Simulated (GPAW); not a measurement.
# Mn3Si (Fm-3m) in GPAW: notebook, part 2 of 2

GPAW 26.7.0. Earlier steps stand in the parts before.

## 3. Relaxation of cell and atoms, PBEsol, collinear spin, ferromagnetic start, target pressure 5 GPa, at which the enthalpy is minimised

Contents of run.py:

```python
from ase import Atoms
from ase.filters import FrechetCellFilter
from ase.io import write
from ase.optimize import BFGS
from ase.units import GPa
from gpaw import GPAW, PW, setup_paths

setup_paths.insert(0, '.')

atoms = Atoms(['Mn', 'Mn', 'Mn', 'Si'],
              cell=[[0.0, 2.861, 2.861],
                    [2.861, 0.0, 2.861],
                    [2.861, 2.861, 0.0]],
              scaled_positions=[[0.75, 0.75, 0.75],
                                [0.25, 0.25, 0.25],
                                [0.5, 0.5, 0.5],
                                [0.0, 0.0, 0.0]],
              pbc=True)
atoms.set_initial_magnetic_moments([4.0, 4.0, 4.0, 0.0])

calc = GPAW(mode=PW(600),
            xc='PBEsol',
            kpts={'size': (6, 6, 6), 'gamma': True},
            occupations={'name': 'fermi-dirac', 'width': 0.05},
            nbands=44,
            convergence={'density': 1e-05, 'forces': 0.0001},
            maxiter=150,
            txt='gpaw.txt')
atoms.calc = calc
opt = BFGS(FrechetCellFilter(atoms, scalar_pressure=5 * GPa), trajectory='relax.traj', logfile='-')
done = opt.run(fmax=0.02, steps=60)
calc.write('gs.gpw')
write('result.traj', atoms)
print('Converged:', done)
print('Cell:', atoms.cell.cellpar().round(4))
print('Volume:', round(atoms.get_volume(), 4))
print(atoms.get_scaled_positions().round(5))
```

Potentials or basis: PAW data sets generated in the run's folder for this functional, pw.

Run with:

```sh
gpaw-setup -f PBEsol Mn Si
OMP_NUM_THREADS=1 python run.py
```

gpaw.txt:

```text
__  _  _
 | _ |_)|_||  |
 |__||  | ||/\| - 26.7.0

Input parameters:
  mode=PW(ecut=600.0),
  convergence={'density': 1e-05, 'forces': 0.0001},
  kpts=MonkhorstPack(size=(6, 6, 6), gamma=True),
  maxiter=150,
  nbands=44,
  occupations=Occupations(name='fermi-dirac', width=0.05),
  xc=XC(name='PBEsol')

Diagonalizing LCAO Hamiltonian
Converting LCAO to pw mode

                    Mn

                Mn

           Mn

       Si

Atoms  # Å, Bohr magnetons
|   | symbol |        x |        y |        z |    initial magnetic moments |
|---|--------|----------|----------|----------|-----------------------------|
| 0 |     Mn | 4.291500 | 4.291500 | 4.291500 | ( 0.0000,  0.0000,  4.0000) |
| 1 |     Mn | 1.430500 | 1.430500 | 1.430500 | ( 0.0000,  0.0000,  4.0000) |
| 2 |     Mn | 2.861000 | 2.861000 | 2.861000 | ( 0.0000,  0.0000,  4.0000) |
| 3 |     Si | 0.000000 | 0.000000 | 0.000000 | ( 0.0000,  0.0000,  0.0000) |

Unit cell  # Å
| periodic |        x |        y |        z |  lengths |    angles |
|----------|----------|----------|----------|----------|-----------|
|      yes | 0.000000 | 2.861000 | 2.861000 | 4.046065 | 60.000000 |
|      yes | 2.861000 | 0.000000 | 2.861000 | 4.046065 | 60.000000 |
|      yes | 2.861000 | 2.861000 | 0.000000 | 4.046065 | 60.000000 |

Number of symmetries: 48
Symmetry operations  # r_c * U_cc + t_c -> r_c
|    | kind |            matrix            |
|----|------|------------------------------|
|  0 |  σ   |  1, 0, 0,  1, 0,-1,  1,-1, 0 |
|  1 |  C2  |  1, 0, 0,  1,-1, 0,  1, 0,-1 |
|  2 |  E   |  1, 0, 0,  0, 1, 0,  0, 0, 1 |
|  3 |  σ   |  1, 0, 0,  0, 0, 1,  0, 1, 0 |
|  4 |  C4  |  1, 0,-1,  1, 0, 0,  1,-1, 0 |
|  5 |  S6  |  1, 0,-1,  1,-1, 0,  1, 0, 0 |
|  6 |  σ   |  1, 0,-1,  0, 1,-1,  0, 0,-1 |
|  7 |  C3  |  1, 0,-1,  0, 0,-1,  0, 1,-1 |
|  8 |  S6  |  1,-1, 0,  1, 0, 0,  1, 0,-1 |
[... 173 lines left out ...]
SCF iterations
|iter     | |      energy | eigst |  dens |force |  magmom |
|---------|-|-------------|-------|-------|------|---------|
|iter:   1| |  -35.538290 | +0.53 |       |      | +12.0239|
|iter:   2| |  -35.725878 | -1.68 | -0.98 |      | +11.8276|
|iter:   3| |  -36.914174 | -2.13 | -1.01 |      | +10.0080|
|iter:   4| |  -39.429166 | -1.67 | -1.07 |      |  +7.6095|
[... 624 lines left out ...]
  Xc:              -43.470448
  Entropy:          -0.034820
  Spinorbit:         0.000000
  ----------------------------
  Free energy:     -38.372762
  Extrapolated:    -38.355352
[... 66 lines left out ...]
Atoms  # Å, Bohr magnetons
|   | symbol |         x |         y |         z |    initial magnetic moments |
|---|--------|-----------|-----------|-----------|-----------------------------|
| 0 |     Mn |  4.159766 |  4.159766 |  4.159766 | ( 0.0000,  0.0000, -0.5023) |
| 1 |     Mn |  1.386589 |  1.386589 |  1.386589 | ( 0.0000,  0.0000, -0.5023) |
| 2 |     Mn |  2.773177 |  2.773177 |  2.773177 | ( 0.0000,  0.0000,  2.0324) |
| 3 |     Si | -0.000000 | -0.000000 | -0.000000 | ( 0.0000,  0.0000,  0.0270) |

Unit cell  # Å
| periodic |        x |         y |         z |  lengths |    angles |
|----------|----------|-----------|-----------|----------|-----------|
|      yes | 0.000000 |  2.773177 |  2.773177 | 3.921865 | 60.000000 |
|      yes | 2.773177 | -0.000000 |  2.773177 | 3.921865 | 60.000000 |
|      yes | 2.773177 |  2.773177 | -0.000000 | 3.921865 | 60.000000 |

Number of symmetries: 48
Symmetry operations  # r_c * U_cc + t_c -> r_c
|    | kind |            matrix            |
|----|------|------------------------------|
|  0 |  σ   |  1, 0, 0,  1, 0,-1,  1,-1, 0 |
|  1 |  C2  |  1, 0, 0,  1,-1, 0,  1, 0,-1 |
|  2 |  E   |  1, 0, 0,  0, 1, 0,  0, 0, 1 |
|  3 |  σ   |  1, 0, 0,  0, 0, 1,  0, 1, 0 |
|  4 |  C4  |  1, 0,-1,  1, 0, 0,  1,-1, 0 |
|  5 |  S6  |  1, 0,-1,  1,-1, 0,  1, 0, 0 |
|  6 |  σ   |  1, 0,-1,  0, 1,-1,  0, 0,-1 |
|  7 |  C3  |  1, 0,-1,  0, 0,-1,  0, 1,-1 |
|  8 |  S6  |  1,-1, 0,  1, 0, 0,  1, 0,-1 |
[... 174 lines left out ...]
|iter     | |      energy | eigst |  dens |force |  magmom |
|---------|-|-------------|-------|-------|------|---------|
|iter:   1| |  -38.378277 | -2.13 |       |      |  +1.0938|
|iter:   2| |  -38.376408 | -4.42 | -2.27 |      |  +1.0942|
|iter:   3| |  -38.376961c| -4.31 | -2.34 |      |  +1.0953|
|iter:   4| |  -38.373544c| -4.98 | -2.32 |      |  +1.0965|
|iter:   5| |  -38.373480c| -5.98 | -2.75 |      |  +1.0969|
|iter:   6| |  -38.373633c| -5.63 | -2.91 |      |  +1.0978|
|iter:   7| |  -38.373825c| -6.47 | -3.17 |      |  +1.0974|
|iter:   8| |  -38.374019c| -6.54 | -3.32 |      |  +1.0958|
|iter:   9| |  -38.374188c| -6.42 | -3.43 |      |  +1.0930|
|iter:  10| |  -38.374264c| -6.86 | -3.66 |      |  +1.0897|
|iter:  11| |  -38.374266c| -8.61c| -4.30 |      |  +1.0893|
|iter:  12| |  -38.374271c| -8.74c| -4.63 |      |  +1.0889|
|iter:  13| |  -38.374270c| -7.88c| -5.21c|      |  +1.0889|
|iter:  14| |  -38.374270c| -8.72c| -5.52c|-17.37c|  +1.0889|

Converged in 14 steps
Energy contributions relative to reference atoms: (reference = -102321.634747)

Energy contributions:
  Kinetic:          11.510655
  Coulomb:          -7.509738
  Zero:              0.604056
  External:          0.000000
  Xc:              -42.962510
  Entropy:          -0.033466
  Spinorbit:         0.000000
  ----------------------------
  Free energy:     -38.391003
  Extrapolated:    -38.374270
[... 41 lines left out ...]
Stress tensor  # eV/Ang^3
|         x |         y |         z |
|-----------|-----------|-----------|
| -0.029604 |  0.000000 |  0.000000 |
|  0.000000 | -0.029604 | -0.000000 |
|  0.000000 | -0.000000 | -0.029604 |

Forces  # eV/Ang
|       x |        y |        z |
|---------|----------|----------|
| 0.00000 | -0.00000 | -0.00000 |  # Mn   0
| 0.00000 |  0.00000 |  0.00000 |  # Mn   1
| 0.00000 | -0.00000 | -0.00000 |  # Mn   2
| 0.00000 | -0.00000 |  0.00000 |  # Si   3

# Writing to gs.gpw (mode='')
```

stdout:

```text
Step          Energy          fmax
BFGS:    0      -36.779440        1.423999
BFGS:    1      -36.860014        1.216445
BFGS:    2      -37.056378        0.173193
BFGS:    3      -37.059867        0.017098
Converged: True
Cell: [ 3.9219  3.9219  3.9219 60.     60.     60.    ]
Volume: 42.6543
[[0.75 0.75 0.75]
 [0.25 0.25 0.25]
 [0.5  0.5  0.5 ]
 [0.   0.   0.  ]]
```

Wall time 7.9 min (1 thread of Intel Xeon 6975P-C (Granite Rapids), shared host); peak memory 0.28 GiB.

Results:

- Free energy: -38.3910 eV
- Relaxed volume: 10.66 Å³/atom
- Relaxed cell: a = 3.922 Å, b = 3.922 Å, c = 3.922 Å, α = 60.00°, β = 60.00°, γ = 60.00°
- Space group after relaxing (to 0.05 Å): Fm-3m (No. 225)
- Energy change on relaxing (the enthalpy is what falls): -36.7 meV/atom
- Ionic steps: 4
- Pressure after relaxing: 4.7 GPa
- Band gap on the k mesh: none (metal or under the smearing width)
- Net moment: 1.09 μB per cell
- Site moments: Mn -0.54, +2.09; Si +0.03 μB

Step by step:
```tsv
step	energy change (eV)	largest force (eV/Å)	pressure (GPa)	volume (Å³)
1	0.0000	0.0000	-14.48	46.84
2	-0.0579	0.0000	-11.90	46.13
3	-0.1278	0.0000	7.63	42.18
4	-0.1467	0.0000	4.74	42.65
```

Final structure:
```
Mn Si
1.0
     0.00000    2.77318    2.77318
     2.77318    0.00000    2.77318
     2.77318    2.77318    0.00000
Mn Si
3 1
Direct
  0.75000 0.75000 0.75000
  0.25000 0.25000 0.25000
  0.50000 0.50000 0.50000
  0.00000 0.00000 0.00000
```

Levels at points of the mesh, in eV from the Fermi level:
Spin up:
```tsv
k point	band 22	band 23	band 24	band 25	band 26	band 27	band 28	band 29
(0.00, 0.00, 0.00)	0.06	0.06	0.72	0.72	0.72	1.42	1.42	4.41
(0.50, 0.50, 0.00)	-1.96	-0.72	-0.27	-0.27	0.31	0.76	0.99	0.99
(0.50, 0.50, 0.50)	-0.68	-0.68	-0.66	-0.07	-0.07	0.67	0.67	1.00
```
Spin down:
```
           k point  band 20  band 21  band 22  band 23  band 24  band 25  band 26  band 27  band 28  band 29
(0.00, 0.00, 0.00)    -1.67    -1.67     0.26     0.26     0.26     1.06     1.06     1.75     1.75     4.70
(0.50, 0.50, 0.00)    -2.16    -2.16    -0.66    -0.66     0.08     0.14     0.94     1.00     1.47     1.47
(0.50, 0.50, 0.50)    -2.03    -2.03    -1.14    -1.14    -1.06     1.01     1.01     1.57     1.62     1.62
```

Caveat: each step starts from the last one's moments, so a moment once lost doesn't come back; the real-space grid changes only in steps as the cell moves.

## 4. The reference run

An earlier run on the cell as given: functional PBEsol; potentials or basis PAW data sets generated in the run's folder for this functional; cutoff 600 eV; basis pw; k mesh 8 × 8 × 8; occupations fermi-dirac, width 0.05 eV; collinear spin, ferromagnetic start; starting moments [4.0, 4.0, 4.0, 0.0] μB.

- Pressure: -14.3 GPa
- Band gap on the k mesh: none (metal or under the smearing width)
- Net moment: 1.01 μB per cell
- Site moments: Mn -0.81, +2.55; Si +0.04 μB

## 5. Overview

| task | cell | k mesh | optimizer | fmax | max steps | target pressure | convergence | gap on the mesh (eV) | pressure (GPa) | moment (μB) |
| --- | --- | --- | --- | --- | --- | --- | --- | --- | --- | --- |
| relaxation of cell and atoms | relaxed to 2 GPa | 6 × 6 × 6 | BFGS | 0.02 eV/Å | 60 | 2 GPa | density=1e-05 forces=0.0001 | none | 1.8 | 1.08 |
| relaxation of cell and atoms | relaxed to 5 GPa | 6 × 6 × 6 | BFGS | 0.02 eV/Å | 60 | 5 GPa | density=1e-05 forces=0.0001 | none | 4.7 | 1.09 |
| single point | as given | 8 × 8 × 8 | - | - | - | - | - | none | -14.3 | 1.01 |

Alike in all rows: level PBEsol; potentials or basis PAW data sets generated in the run's folder for this functional, pw; spin collinear, ferromagnetic start; cutoff (eV) 600; smearing fermi-dirac 0.05 eV.

Caveats: each step starts from the last one's moments, so a moment once lost doesn't come back (some runs); the real-space grid changes only in steps as the cell moves (some runs).

Total energies depend on the potentials used, so only differences within one code and one set of settings carry meaning.
